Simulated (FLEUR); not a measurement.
Input of a FLEUR MaX-R8.1 (later development tree) run:

inp.xml

```xml
<?xml version="1.0" encoding="UTF-8" standalone="no"?>
<fleurInput fleurInputVersion="0.39">
   <comment>
      TiSi                                                                                                
   </comment>
   <calculationSetup>
      <cutoffs Kmax="5.0" Gmax="25.0" GmaxXC="25.0" numbands="0"/>
      <scfLoop itmax="60" minDistance="0.00001" maxIterBroyd="15" imix="Anderson" alpha="0.05" precondParam="0.0" spinf="2.0" sdNocoIR="T"/>
      <coreElectrons ctail="T" frcor="F" kcrel="0" coretail_lmax="0"/>
      <xcFunctional name="pbe" relativisticCorrections="F"/>
      <magnetism jspins="1"/>
      <soc l_soc="F" theta="0.0" phi="0.0" spav="F"/>
      <expertModes spex="0" secvar="F"/>
      <geometryOptimization l_f="F" forcealpha="1.0" forcemix="BFGS" epsdisp="0.00001" epsforce="0.00001"/>
      <ldaU l_linMix="F" mixParam="0.05" spinf="1.0"/>
   </calculationSetup>
   <cell>
      <bzIntegration valenceElectrons="24.0" mode="hist" fermiSmearingEnergy="0.00183747">
         <kPointListSelection listName="default-1"/>
         <!-- k-points included here -->
         <xi:include xmlns:xi="http://www.w3.org/2001/XInclude" href="kpts.xml"> </xi:include>
      </bzIntegration>
      <!-- symmetry operations included here -->
      <xi:include xmlns:xi="http://www.w3.org/2001/XInclude" href="sym.xml"> </xi:include>
      <bulkLattice scale="1.0">
         <bravaisMatrix>
            <row-1>    7.1789731713230447     0.0000000000000000     0.0000000000000000</row-1>
            <row-2>    0.0000000000000000     3.4141625201364461     4.0430331387853320</row-2>
            <row-3>    0.0000000000000000    -3.4141625201364461     4.0430331387853320</row-3>
         </bravaisMatrix>
      </bulkLattice>
   </cell>
   <atomSpecies>
      <species name="Titanium (Ti)" element="Ti" atomicNumber="22">
         <mtSphere radius="2.41" gridPoints="807" logIncrement="0.015"/>
         <atomicCutoffs lmax="12" lnonsphr="8"/>
         <electronConfig flipSpins="F">
            <coreConfig>(1s1/2) (2s1/2) (2p1/2) (2p3/2)</coreConfig>
            <valenceConfig>(3s1/2) (3p1/2) (3p3/2) (4s1/2) (3d3/2) (3d5/2)</valenceConfig>
            <stateOccupation state="(3d3/2)" spinUp="0.400000" spinDown="0.400000"/>
            <stateOccupation state="(3d5/2)" spinUp="0.600000" spinDown="0.600000"/>
         </electronConfig>
         <energyParameters s="4" p="4" d="3" f="4"/>
         <lo type="SCLO" l="0" n="3" eDeriv="0"/>
         <lo type="SCLO" l="1" n="3" eDeriv="0"/>
         <lo type="SCLO" l="1" n="3" eDeriv="1"/>
         <lo type="SCLO" l="2" n="3" eDeriv="2"/>
         <lo type="SCLO" l="3" n="4" eDeriv="2"/>
      </species>
      <species name="Silicon (Si)" element="Si" atomicNumber="14">
         <mtSphere radius="2.13" gridPoints="711" logIncrement="0.016"/>
         <atomicCutoffs lmax="11" lnonsphr="8"/>
         <electronConfig flipSpins="F">
            <coreConfig>(1s1/2)</coreConfig>
            <valenceConfig>(2s1/2) (2p1/2) (2p3/2) (3s1/2) (3p1/2) (3p3/2)</valenceConfig>
            <stateOccupation state="(3p1/2)" spinUp="0.333333" spinDown="0.333333"/>
            <stateOccupation state="(3p3/2)" spinUp="0.666667" spinDown="0.666667"/>
         </electronConfig>
         <energyParameters s="3" p="3" d="3" f="4"/>
         <lo type="SCLO" l="0" n="2" eDeriv="0"/>
         <lo type="SCLO" l="1" n="2" eDeriv="0"/>
         <lo type="SCLO" l="2" n="3" eDeriv="2"/>
         <lo type="SCLO" l="3" n="4" eDeriv="2"/>
      </species>
   </atomSpecies>
   <atomGroups>
      <atomGroup species="Titanium (Ti)">
         <relPos label="                   1">.0000000000 .0448360000 .0448360000</relPos>
         <force calculate="T" relaxXYZ="TTT"/>
      </atomGroup>
      <atomGroup species="Silicon (Si)">
         <relPos label="                   2">1.000/2.000 -.4433360000 -.4433360000</relPos>
         <force calculate="T" relaxXYZ="TTT"/>
      </atomGroup>
   </atomGroups>
   <output dos="F" band="F" slice="F">
      <checks vchk="F" cdinf="F"/>
      <bandDOS minEnergy="-.5*Htr" maxEnergy="0.5*Htr" sigma="0.015" storeEVData="T"/>
      <vacuumDOS vacdos="F" integ="F" star="F" nstars="0" locx1="0.0" locy1="0.0" locx2="0.0" locy2="0.0" nstm="0" tworkf="0.0"/>
      <unfoldingBand unfoldBand="F" supercellX="1" supercellY="1" supercellZ="1"/>
      <plotting iplot="0" polar="F">
         <plot TwoD="T" vec1="  1.0  0.0  0.0" vec2="  0.0  1.0  0.0" vec3="  0.0  0.0  1.0" zero="  0.0  0.0  0.0" file="plot"/>
      </plotting>
      <chargeDensitySlicing numkpt="0" minEigenval="0.0" maxEigenval="0.0" nnne="0" pallst="F"/>
      <specialOutput eonly="F"/>
      <moessbauerParams electricFieldGradient="T" isomerShift="T" coreHyperfine="T" valenceHyperfine="T"/>
      <magneticCircularDichroism mcd="F" energyLo="-10.0" energyUp="0.0"/>
   </output>
  <!-- We include the file relax.xml here to enable relaxations (see documentation) -->
  <xi:include xmlns:xi="http://www.w3.org/2001/XInclude" href="relax.xml"> <xi:fallback/> </xi:include>
</fleurInput>
```

crystal.txt

```
TiSi
&input cartesian=F /
3.7989490000  0.0000000000  0.0000000000
0.0000000000  1.8066970000  2.1394810000
0.0000000000  -1.8066970000  2.1394810000
1.8897261246
1.0 1.0 1.0

2
22 0.0000000000  0.0448360000  0.0448360000
14 0.5000000000  0.5566640000  0.5566640000

&kpt div1=7 div2=10 div3=10 gamma=T /
```

Potentials or basis: all-electron, FLAPW.

Launch:

```sh
$ inpgen -f crystal.txt -profile precise
$ # inp.xml edited to the form shown
$ fleur_MPI
```

Task: Predict the band gap on the k mesh.

Result: None (metal or under the smearing width).

Core levels (eV from the Fermi level):
```tsv
atom	levels
1 Ti	1s1/2 -4862.0, 2s1/2 -530.9, 2p1/2 -442.0, 2p3/2 -436.2
2 Si	1s1/2 -1780.3
```

Time and hardware: the PBE single point behind this (2 atoms in its input) took 4.6 min of wall time on one thread of Arm Neoverse V2. The command was `inpgen -f crystal.txt -profile precise; fleur_MPI`. The host was shared, so the time is rough.
